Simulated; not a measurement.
# BeB2 (P6/mmm): further runs, part 2 of 2

The steps go on from the part before.

### 6 Relaxation of cell and atoms, r2SCAN, target pressure 20 GPa, at which the enthalpy is minimised

Input file input.yaml:

```yaml
crystal:
  lattice:
    - [2.9296904481, 0.0, 0.0]
    - [-1.464845224, 2.5371863533, 0.0]
    - [0.0, 0.0, 2.877335]
  atoms:
    - { symbol: B, position: [0.6666666667, 0.3333333333, 0.5] }
    - { symbol: B, position: [0.3333333333, 0.6666666667, 0.5] }
    - { symbol: Be, position: [0.0, 0.0, 0.0] }
hamiltonian:
  xc: r2scan
  pseudopotentials: { kind: paw }
kpoints:
  mp_grid: { grid: [10, 10, 9] }
scf:
  occupations: { method: fermi_dirac, width: 0.05 }
output:
  forces: true
  stress: true
  eigenvalues: true
  write_density: true
  write_potential: true
  elf: true
  volumetric_format: npy
relax:
  f_tol: 0.01
  max_steps: 40
  cell: { stress_tol: 0.05, p_target: 20.0 }
```

Potentials or basis: built-in PAW.

Started as:

```sh
$ dft run input.yaml --threads 2 --pin off --max-ram 5632MiB --backend cpu --events-out ev --progress --plain --runs-dir out
```

Output:

```text
Warning: RAYON_NUM_THREADS=2 ignored (pool sized by the plan → 2); use --threads N
Engine: dft, aarch64-unknown-linux-gnu
Pseudopotentials: kind: paw
Pseudopotential: B, paw, valence charge 3, recommended cutoff 500 eV (meta_gga), B.paw
Pseudopotential: Be, paw, valence charge 2, recommended cutoff 500 eV (meta_gga), Be.paw
Functional definition: r2SCAN
  parameter k0 = 0.174
  parameter k1 = 0.065
  parameter a1 = 4.9479
  exchange = r2scan_x(k0 = k0, k1 = k1, a1 = a1)
  correlation = r2scan_c
Crystal: 3 atoms, lattice volume = 21.388 Å³
Basis set: ecut = 500 eV, 539 PW (Γ), exchange–correlation on 96×96×96 points (64 copies of the dense FFT grid, shifted against one another)
Bands: 8, of which v1, the nominal top of the filled ones, is band 4 counted from 1 (3 counted from 0)
Symmetry: 24 space group operations
Space group: P6/mmm (ITA 191), of the structure as read, at distance tolerance 2.8e-5 Å
k-points: 70 of 900
Non-local potential: B, projectors of the file, l = 0: 2, l = 1: 2, l = 2: 1
Non-local potential: Be, projectors of the file, l = 0: 2, l = 1: 2, l = 2: 1
PAW form: soft (Blöchl's): semilocal exchange-correlation on the pseudo side does not see the compensation charge
PAW frozen core: B, regenerated for the run's functional (the file was generated under x = pbe(κ = 0.804, μ = 0.2195149727645171), c = pbe(β = 0.06672455060314922))
PAW frozen core: Be, regenerated for the run's functional (the file was generated under x = pbe(κ = 0.804, μ = 0.2195149727645171), c = pbe(β = 0.06672455060314922))
PAW one-centre angular grid: B, 302 points (default); XC on 160 Gauss nodes
PAW one-centre angular grid: Be, 302 points (default); XC on 255 of its mesh's 2635 points in the sphere
Initial density: superposition of atomic densities (neutral atoms: chi_scale 0, normalization atom), corrected by the library's trained network
Initial wavefunctions: pseudopotential atomic-orbital guess
Functional: x = r2scan, c = r2scan; τ floored in thin density (d = 2e-4 eV/Å³)
SCF iter   1: F=—  HF=-405.929957 eV  |F-HF|=—  |Δ(HF+E_count)|=         —  Δρ=6.04e-3  dr2=7.13e-3  dr2_τ=3.00e-1  ethr=1.77e-3  ⟨swp⟩=5.7  Hψ=4358  notcnv=0
preconditioner: auto → none  [metal: Δε(μ)=0.099 eV  Ē_g=13.301 eV  σ=0.050 eV  W_gap=0.44  n_scr=2 (ndim 8)  ℏωp=22.7 eV  f_vac=0.000  D(μ)=0.56/eV (n_scr^D=0)  sad-step TF]
SCF iter   2: F=—  HF=-406.013802 eV  |F-HF|=—  |Δ(HF+E_count)|=   8.38e-2  Δρ=4.68e-3  dr2=3.92e-3  dr2_τ=3.45e-5  ethr=8.91e-5  ⟨swp⟩=2.0  Hψ=1673  notcnv=0  defer=7
SCF iter   3: F=—  HF=-406.013251 eV  |F-HF|=—  |Δ(HF+E_count)|=   5.52e-4  Δρ=7.40e-4  dr2=1.27e-4  dr2_τ=2.29e-5  ethr=4.90e-5  ⟨swp⟩=3.0  Hψ=1045  notcnv=0  defer=7
SCF iter   4: F=—  HF=-406.013322 eV  |F-HF|=—  |Δ(HF+E_count)|=   7.19e-5  Δρ=6.65e-4  dr2=4.96e-5  dr2_τ=1.79e-6  ethr=1.58e-6  ⟨swp⟩=2.2  Hψ=795  notcnv=0  defer=7
SCF iter   5: F=—  HF=-406.013382 eV  |F-HF|=—  |Δ(HF+E_count)|=   5.91e-5  Δρ=5.29e-5  dr2=5.24e-7  dr2_τ=3.08e-8  ethr=6.20e-7  ⟨swp⟩=2.1  Hψ=809  notcnv=0  defer=7
SCF iter   6: F=-406.013382 eV  HF=-406.013382 eV  |F-HF|=5.20e-9  |Δ(HF+E_count)|=   3.29e-7  Δρ=4.65e-6  dr2=3.01e-9  dr2_τ=1.47e-10  ethr=1.25e-9  ⟨swp⟩=9.1  Hψ=3790  notcnv=0
SCF 1 converged in 6 iterations: F = -406.013382 eV  dr2 = 3.01e-9
relax step   1: F+E_penalty+E_count = -406.01338192 eV  Δ(F+E_penalty+E_count) = +0.000e0 eV  max|allowed force component| = 2.776e-17 eV/Å  Δτ_max = 0.0000 Å  P = -0.630 GPa  Ω = 21.388 Å³  (6 SCF iters, dr2 threshold 1.00e-7 eV, accepted)
Crystal: 3 atoms, lattice volume = 19.970 Å³
Basis set: ecut = 500 eV, 515 PW (Γ), exchange–correlation on 96×96×96 points (64 copies of the dense FFT grid, shifted against one another)
Initial density: handed on by an earlier stage of this run
Initial wavefunctions: those handed on with the density
iter 1 solved again at ethr=9.60e-5 eV; its pass at ethr=3.10e-3 eV (dr2=7.68e-3 eV) is discarded
[... 34 lines left out ...]
preconditioner: auto → none  [insulator: Δε(μ)=0.216 eV  Ē_g=14.160 eV  σ=0.050 eV  W_gap=0.60  n_scr=2 (ndim 8)  ℏωp=23.9 eV  f_vac=0.000  D(μ)=0.53/eV (n_scr^D=0)  ε∞_Penn≈3.8]
SCF iter   2: F=—  HF=-405.897237 eV  |F-HF|=—  |Δ(HF+E_count)|=   1.38e-7  Δρ=2.66e-5  dr2=7.08e-8  dr2_τ=5.12e-9  ethr=4.95e-9  ⟨swp⟩=2.0  Hψ=759  notcnv=0
SCF iter   3: F=-405.897237 eV  HF=-405.897237 eV  |F-HF|=6.77e-9  |Δ(HF+E_count)|=   1.10e-7  Δρ=5.59e-6  dr2=2.90e-9  dr2_τ=8.82e-11  ethr=1.38e-10  ⟨swp⟩=5.2  Hψ=2756  notcnv=0
SCF 5 converged in 3 iterations: F = -405.897237 eV  dr2 = 2.90e-9
relax step   5: F+E_penalty+E_count = -405.89723736 eV  Δ(F+E_penalty+E_count) = +3.703e-4 eV  max|allowed force component| = 8.327e-17 eV/Å  Δτ_max = 0.0000 Å  P = +20.002 GPa  Ω = 19.392 Å³  energy of the carried Pulay correction = +1.276e-4 eV  (3 SCF iters, dr2 threshold 1.11e-8 eV, accepted)
Basis set: ecut = 500 eV, 513 PW (Γ), exchange–correlation on 96×96×80 points (64 copies of the dense FFT grid, shifted against one another)
Initial wavefunctions: pseudopotential atomic-orbital guess (no wavefunctions were taken with the density)
iter 1 solved again at ethr=1.38e-8 eV; its pass at ethr=3.10e-3 eV (dr2=1.11e-6 eV) is discarded
SCF iter   1: F=—  HF=-405.897150 eV  |F-HF|=—  |Δ(HF+E_count)|=         —  Δρ=3.15e-5  dr2=1.65e-8  dr2_τ=3.83e-8  ethr=1.38e-8  ⟨swp⟩=3.2  Hψ=5982  notcnv=0
SCF iter   2: F=—  HF=-405.897150 eV  |F-HF|=—  |Δ(HF+E_count)|=   3.02e-7  Δρ=1.63e-5  dr2=4.70e-9  dr2_τ=7.15e-9  ethr=2.07e-10  ⟨swp⟩=2.0  Hψ=835  notcnv=0
SCF iter   3: F=—  HF=-405.897150 eV  |F-HF|=—  |Δ(HF+E_count)|=   9.02e-8  Δρ=6.43e-7  dr2=3.19e-11  dr2_τ=1.15e-11  ethr=5.88e-11  ⟨swp⟩=2.0  Hψ=836  notcnv=0
SCF iter   4: F=-405.897150 eV  HF=-405.897150 eV  |F-HF|=1.14e-12  |Δ(HF+E_count)|=  2.92e-10  Δρ=1.56e-7  dr2=4.60e-12  dr2_τ=3.44e-13  ethr=1.00e-12  ⟨swp⟩=5.6  Hψ=2095  notcnv=0
SCF 6 converged in 4 iterations: F = -405.897150 eV  dr2 = 4.60e-12
relax step   6: F+E_penalty+E_count = -405.89715010 eV  Δ(F+E_penalty+E_count) = +8.726e-5 eV  max|allowed force component| = 8.327e-17 eV/Å  Δτ_max = 0.0000 Å  P = +19.999 GPa  Ω = 19.392 Å³  stress off target by 3.37e-3 GPa  SCF on the basis re-selected at this cell (its energy is not comparable with the rows above)  (4 SCF iters)
basis re-selected at this cell: Δ(F+E_penalty+E_count) = +8.726e-5 eV, ΔP = -0.003 GPa vs the last step (what re-selecting the basis moved, of the pressure what is left beyond the Pulay correction that the steps carried, after the strain that the cell walked since its last selection, with what the two solves' SCF thresholds leave and, on support functions, any second-order correction that the steps lacked; it is no measure of the basis error at this ecutwfc). The dense FFT grid was sized anew with the basis: this SCF ran on 24×24×20 points, the steps before it on 24×24×24, so part of this shift can come from that change (see relax.cell in the input reference). This SCF's stress stands 3.37e-3 GPa from its target on what of the cell is left free (relax.cell.stress_tol is 5.00e-2 GPa) and its largest allowed force component is 8.33e-17 eV/Å (relax.f_tol is 1.00e-2 eV/Å): within both
SCF converged after 4 iterations
Free energy (F): -405.897150 eV
Harris-Foulkes:  -405.897150 eV  (|F-HF|=1.14e-12)
Internal energy: -405.892915 eV  (E = F + TS)
E sigma→0 (E₀):  -405.895033 eV
Entropy (-TS):   -0.004235 eV (-1.412 meV/atom)
Fermi energy:    10.856625 eV
--- Per-component energies (eV) ---
  E_band       = 32.749965
  E_kinetic    = 125.096257
  E_local      = -33.219862  (includes V_loc(G=0)·N_el)
  E_nonlocal   = 27.087498
  E_hartree    = 12.034574
  E_xc         = -83.965626
  E_vxc        = -108.569168  (∫ρ·V_xc dr)
  E_paw        = -221.164073  (= ΣΔE_a)
  E_vpaw       = -6.987270  (= ΣTr[D̂ρ^β])
  E_aug_tail   = -0.000004  (compensation charges beyond the density's cutoff)
  E_vtau       = 5.273355  (kinetic-family band-sum trace: ∫τ·v_τ [+ j·A + Jᵃ·Aᵃ] dr)
  E_ewald      = -231.712768
  E_core_change = -0.048911  (= ΣΔE_core)
  E_smearing   = -0.004235  (= −TS)
  E_closure    = -0.000000  (closes the sum)
  Σ components = -405.897150   (vs F -405.897150, Δ=0.00e0)
--- Forces (eV/Å), atoms counted from 1 ---
  atom   1  B     -0.00000000     0.00000000     0.00000000
  atom   2  B      0.00000000    -0.00000000    -0.00000000
  atom   3  Be     0.00000000     0.00000000     0.00000000
  max |Σ_I F_I| component: 2.31e-18 eV/Å
--- Stress (GPa, compression-positive) ---
       20.000585       0.000000       0.000000
        0.000000      20.000585       0.000000
        0.000000      -0.000000      19.996631
  P = ⅓ Tr σ = 19.9993 GPa (199.993 kbar)
--- Band table (eV; the first three rows and the last of 70) ---
  k-point 0: bands = ["-5.5090", "8.7326", "10.4732", "10.4732", "14.5636", "14.5636", "17.6040", "21.3772"]
  k-point 1: bands = ["-5.3170", "7.4255", "10.5885", "10.5885", "14.8055", "14.8055", "19.3722", "21.2170"]
  k-point 2: bands = ["-4.7510", "4.9711", "10.8978", "10.8978", "15.5267", "15.5267", "20.8565", "23.1126"]
  k-point 69: bands = ["2.1223", "3.8347", "4.1507", "5.9019", "7.6117", "13.5717", "21.7524", "25.4854"]
--- Relaxed structure (5 steps of the walk, 5 accepted, 1 SCFs on fresh bases) ---
  F+E_penalty+E_count = -405.89715010 eV   max|allowed force component| = 8.327e-17 eV/Å   (the final SCF, on the basis selected at the relaxed cell)
  cell:  # Å, volume = 19.3916 Å³
    - [2.8600988787752955, -2.8181815360391388e-11, 3.868678244992283e-29]
    - [-1.4300494393632415, 2.4769182863688863, -3.400159416053013e-18]
    - [7.985511301808253e-34, -3.856002804306629e-18, 2.7372922098286]
  atoms:
    - { symbol: B, position: [0.6666666666666665, 0.33333333333333326, 0.49999999999999994] }
    - { symbol: B, position: [0.33333333333333326, 0.6666666666666666, 0.49999999999999994] }
    - { symbol: Be, position: [-9.3120292929957e-35, -2.009719651269939e-35, 4.636507688359277e-69] }
```

rho_z.tsv:

```text
# z_ang	rho[e/angstrom^3]
# format = dft-planar-average/11
# lattice	2.860098879	-0.000000000	0.000000000
# lattice	-1.430049439	2.476918286	-0.000000000
# lattice	0.000000000	-0.000000000	2.737292210
# sites	3
# site	5	1.430049439	0.825639429	1.368646105
# site	5	0.000000000	1.651278858	1.368646105
# site	4	-0.000000000	-0.000000000	0.000000000
0.000000	1.980023e-1
0.136865	2.071712e-1
0.273729	2.338683e-1
0.410594	2.761458e-1
0.547458	3.319479e-1
0.684323	3.995176e-1
[... 12 lines left out ...]
2.463563	2.338683e-1
2.600428	2.071712e-1
```

v_z.tsv:

```text
# z_ang	v_es[eV]	v_tot[eV]
# format = dft-planar-average/11
# xc	r2scan
# density_cutoff_ev	2000
# datasets	B=:simpson_from_first_knot:soft:shift=0	Be=:simpson_from_first_knot:soft:shift=0
# lattice	2.860098879	-0.000000000	0.000000000
# lattice	-1.430049439	2.476918286	-0.000000000
# lattice	0.000000000	-0.000000000	2.737292210
# sites	3
# site	5	1.430049439	0.825639429	1.368646105
# site	5	0.000000000	1.651278858	1.368646105
# site	4	-0.000000000	-0.000000000	0.000000000
0.000000	2.513440e0	-8.403252e0
0.136865	2.904870e0	-7.528599e0
0.273729	3.904874e0	-6.629326e0
0.410594	5.063762e0	-6.335612e0
0.547458	5.949399e0	-6.199878e0
0.684323	5.705017e0	-7.372038e0
[... 12 lines left out ...]
2.463563	3.904874e0	-6.629326e0
2.600428	2.904870e0	-7.528599e0
```

Run time: 6 s. Hardware: 2 threads of Arm Neoverse V2, shared host; peak memory 0.35 GiB.

Results:

```
Free energy                                            : -405.8972 eV
Relaxed volume                                         : 6.46 Å³/atom
Relaxed cell                                           : a = 2.860 Å, b = 2.860 Å, c = 2.737 Å, α = 90.00°, β = 90.00°, γ = 120.00°
Space group after relaxing (to 0.05 Å)                 : P6/mmm (No. 191)
Energy change on relaxing (the enthalpy is what falls) : +38.7 meV/atom
Ionic steps                                            : 6
Pressure after relaxing                                : 20.0 GPa
Band gap on the k mesh                                 : none (metal or under the smearing width)
```

The path:
| step | energy change (eV) | largest force (eV/Å) | volume (Å³) |
| --- | --- | --- | --- |
| 1 | 0.0000 | 0.0000 | 21.39 |
| 2 | 0.0589 | 0.0000 | 19.97 |
| 3 | 0.1260 | 0.0000 | 19.32 |
| 4 | 0.1158 | 0.0000 | 19.39 |
| 5 | 0.1161 | 0.0000 | 19.39 |
| 6 | 0.1162 | 0.0000 | 19.39 |

Final structure:
```
B Be
1.0
     2.86010    0.00000    0.00000
    -1.43005    2.47692    0.00000
     0.00000    0.00000    2.73729
B Be
2 1
Direct
  0.66667 0.33333 0.50000
  0.33333 0.66667 0.50000
  0.00000 0.00000 0.00000
```

Caveat: the plane-wave basis is chosen anew once the cell has moved, so the energies of steps on either side of that aren't comparable; the PAW data sets come from PBE, with cores solved anew for the run's functional, which leaves a small shift of forces and pressure.

### 7 Relaxation of cell and atoms, r2SCAN, target pressure 30 GPa, at which the enthalpy is minimised

input.yaml: that of step 6 with these lines changed.

```diff
@@ -20,6 +20,2 @@
   eigenvalues: true
-  write_density: true
-  write_potential: true
-  elf: true
-  volumetric_format: npy
 relax:
@@ -27,2 +23,2 @@
   max_steps: 40
-  cell: { stress_tol: 0.05, p_target: 20.0 }
+  cell: { stress_tol: 0.05, p_target: 30.0 }
```

Potentials or basis: built-in PAW.

Started as:

```sh
$ dft run input.yaml --threads 2 --pin off --max-ram 5632MiB --backend cpu --events-out ev --progress --plain --runs-dir out
```

Output:

```text
Warning: RAYON_NUM_THREADS=2 ignored (pool sized by the plan → 2); use --threads N
[... 10 set-up lines as earlier in the session ...]
Crystal: 3 atoms, lattice volume = 21.388 Å³
Basis set: ecut = 500 eV, 539 PW (Γ), exchange–correlation on 96×96×96 points (64 copies of the dense FFT grid, shifted against one another)
Bands: 8, of which v1, the nominal top of the filled ones, is band 4 counted from 1 (3 counted from 0)
[... 2 set-up lines as earlier in the session ...]
k-points: 70 of 900
[... 105 lines left out ...]
  Σ components = -405.783603   (vs F -405.783603, Δ=0.00e0)
--- Forces (eV/Å), atoms counted from 1 ---
  atom   1  B      0.00000000     0.00000000     0.00000000
  atom   2  B      0.00000000    -0.00000000     0.00000000
  atom   3  Be     0.00000000     0.00000000     0.00000000
  max |Σ_I F_I| component: 9.25e-18 eV/Å
--- Stress (GPa, compression-positive) ---
       30.007916      -0.000000      -0.000000
       -0.000000      30.007916       0.000000
        0.000000       0.000000      30.004304
  P = ⅓ Tr σ = 30.0067 GPa (300.067 kbar)
--- Band table (eV; the first three rows and the last of 70) ---
  k-point 0: bands = ["-5.3517", "9.3672", "10.8856", "10.8856", "14.9619", "14.9619", "18.5218", "22.1050"]
  k-point 1: bands = ["-5.1518", "7.9984", "11.0104", "11.0104", "15.2142", "15.2142", "20.3799", "21.9160"]
  k-point 2: bands = ["-4.5613", "5.4364", "11.3460", "11.3460", "15.9664", "15.9664", "21.4978", "24.3518"]
  k-point 69: bands = ["2.4460", "4.1861", "4.5854", "6.2327", "7.9515", "14.2163", "22.4591", "26.3062"]
--- Relaxed structure (6 steps of the walk, 6 accepted, 1 SCFs on fresh bases) ---
  F+E_penalty+E_count = -405.78360331 eV   max|allowed force component| = 2.467e-17 eV/Å   (the final SCF, on the basis selected at the relaxed cell)
  cell:  # Å, volume = 18.6587 Å³
    - [2.8335750957719275, -2.7920466504435572e-11, 5.353187874835742e-29]
    - [-1.4167875478617837, 2.453948016483373, -4.704952544457481e-18]
    - [2.651439299428522e-34, -5.335723413409154e-18, 2.6833731656058]
  atoms:
    - { symbol: B, position: [0.6666666666666666, 0.33333333333333337, 0.5] }
    - { symbol: B, position: [0.3333333333333333, 0.6666666666666667, 0.5] }
    - { symbol: Be, position: [-7.039861989501018e-35, 5.139610911093383e-35, -9.296459051649642e-37] }
```

Wall time 6.7 s (2 threads of Arm Neoverse V2, shared host); peak memory 0.35 GiB.

Results:

```
Free energy                                            : -405.7836 eV
Relaxed volume                                         : 6.22 Å³/atom
Relaxed cell                                           : a = 2.834 Å, b = 2.834 Å, c = 2.683 Å, α = 90.00°, β = 90.00°, γ = 120.00°
Space group after relaxing (to 0.05 Å)                 : P6/mmm (No. 191)
Energy change on relaxing (the enthalpy is what falls) : +76.6 meV/atom
Ionic steps                                            : 7
Pressure after relaxing                                : 30.0 GPa
Band gap on the k mesh                                 : none (metal or under the smearing width)
```

Step by step:
| step | energy change (eV) | largest force (eV/Å) | volume (Å³) |
| --- | --- | --- | --- |
| 1 | 0.0000 | 0.0000 | 21.39 |
| 2 | 0.0972 | 0.0000 | 19.56 |
| 3 | 0.2611 | 0.0000 | 18.50 |
| 4 | 0.2272 | 0.0000 | 18.67 |
| 5 | 0.2275 | 0.0000 | 18.67 |
| 6 | 0.2296 | 0.0000 | 18.66 |
| 7 | 0.2298 | 0.0000 | 18.66 |

Final structure:
```xyz
3
Lattice="2.8336 0.0000 0.0000 -1.4168 2.4539 0.0000 0.0000 0.0000 2.6834" Properties=species:S:1:pos:R:3 pbc="T T T"
B     1.4168    0.8180    1.3417
B     0.0000    1.6360    1.3417
Be    0.0000    0.0000    0.0000
```

Levels at points of the mesh, in eV from the Fermi level:
| k point | band 1 | band 2 | band 3 | band 4 | band 5 | band 6 | band 7 | band 8 |
| --- | --- | --- | --- | --- | --- | --- | --- | --- |
| (0.00, 0.00, 0.00) | -16.70 | -1.98 | -0.47 | -0.47 | 3.61 | 3.61 | 7.17 | 10.75 |
| (0.00, -0.50, 0.00) | -12.19 | -11.30 | -4.81 | 3.27 | 4.26 | 5.06 | 9.51 | 12.06 |

Caveat: the plane-wave basis is chosen anew once the cell has moved, so the energies of steps on either side of that aren't comparable; the PAW data sets come from PBE, with cores solved anew for the run's functional, which leaves a small shift of forces and pressure.

### 8 Overview

```csv
cell,target pressure (GPa),gap on the mesh (eV),pressure (GPa)
relaxed,0,none,0.0
relaxed to 2 GPa,2,none,2.0
relaxed to 5 GPa,5,none,5.0
relaxed to 10 GPa,10,none,10.0
relaxed to 20 GPa,20,none,20.0
relaxed to 30 GPa,30,none,30.0
```

Alike in all rows: task relaxation of cell and atoms; level r2SCAN; potentials or basis built-in PAW; no spin polarisation; k mesh 10 × 10 × 9; cutoff (eV) 500; smearing fermi-dirac 0.05 eV.

Caveats: the plane-wave basis is chosen anew once the cell has moved, so the energies of steps on either side of that aren't comparable; the PAW data sets come from PBE, with cores solved anew for the run's functional, which leaves a small shift of forces and pressure.

Total energies depend on the potentials used, so only differences within one code and one set of settings carry meaning.
